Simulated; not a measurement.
A crystal relaxed with r2SCAN+rVV10 in a plane-wave code has space group R-3m:H (No. 166) and a = 4.251 Å, c = 22.555 Å.

| atom | site | x | y | z |
| --- | --- | --- | --- | --- |
| Tl | 3b | 0.6667 | 0.3333 | 0.8333 |
| Bi | 3a | 0.0000 | 0.0000 | 0.0000 |
| Xx | 6c | 0.0000 | 0.0000 | 0.7398 |

The r2SCAN gap is direct at Γ: 0.36 eV. PBE gives a direct gap of 0.12 eV at Γ. LDA gives a direct gap of 0.02 eV at Γ. (With 0.02 eV of smearing so small a gap leaves both edges partly filled, and it could close between the points sampled.) Meshes: r2SCAN 8×8×8, PBE 8×8×8, LDA 8×8×8.

**Question.** Which element is Xx?
A. O
B. Te
C. S
D. Se

**Answer.** D. Xx is Se: TlBiSe2 (R-3m) from a database of computed structures. Tl is surrounded by 6 Se at 3.24 Å; Bi is surrounded by 6 Se at 2.96 Å; Se is surrounded by 3 Bi at 2.96 Å and 3 Tl at 3.24 Å.

The values are computed, spin-unpolarised, and not measurements.

Spin-orbit coupling is left out; in compounds of Pb, Bi, Tl or Hg it can lower a gap by up to about 1 eV, split its edges or invert the bands.

Cost: 5 timed runs behind this (inputs of 4 atoms) took 8.3 to 53 s of wall time each (median 19 s), on 2 threads of Arm Neoverse V1 or Arm Neoverse V2. For example: LDA single point, 8.3 s; r2SCAN+rVV10 relaxation, 53 s. Each time covers all that its run computed. The hosts were shared, so the times are rough. The program was a development build.
